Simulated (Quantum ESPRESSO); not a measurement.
# PbI2: dielectric tensor and Born charges under several settings

```
Pb I
1.0
     4.55500    0.00000    0.00000
    -2.27750    3.94475    0.00000
     0.00000    0.00000    6.97700
Pb I
1 2
Direct
  0.00000 0.00000 0.00000
  0.66667 0.33333 0.73500
  0.33333 0.66667 0.26500
```

All runs used Quantum ESPRESSO 7.5; k mesh 6 × 6 × 2, shifted; given cell; no spin polarisation; cutoff 952 eV; occupations smeared at first, fixed for the response.

```tsv
level	potentials	pressure (GPa)	ε∞ (diagonal)	Born charge of atom 1 (e)
LDA	PseudoDojo 0.4.1 SR LDA standard	-1.1	7.04, 7.04, 5.12	3.33
PBE	PseudoDojo 0.4.1 SR PBE standard	?	?	?
PBEsol	PseudoDojo 0.4.1 SR PBEsol standard	0.1	6.90, 6.90, 5.05	3.31
WC	PseudoDojo 0.4.1 SR PBE standard	0.2	7.02, 7.02, 5.12	3.32
```

What stands in the row left open?

Pressure 1.8 GPa; ε∞ 6.73, 6.73, 4.95; Born charge of atom 1 3.32 e.

Caveats: all runs use coarse meshes; this functional lacks dispersion, which binds the layers, so the pressure and a relaxed spacing across them are unreliable (some runs); the potentials were made for another functional, which shifts forces and pressure (some runs).

For the row left open. Caveat: the k mesh is coarse (spacing up to 0.45 Å⁻¹), so the values aren't converged; the mesh is thin for the dielectric tensor, Born charges and intensities, which usually come out too large; this functional lacks dispersion, which binds the layers, so the pressure and a relaxed spacing across them are unreliable.

Time and hardware: 4 timed runs behind this (inputs of 3 atoms) took 16 to 18 min of wall time each, on one thread of Intel Xeon at 2.5 GHz (Skylake/Cascade Lake). The hosts were shared with other jobs.
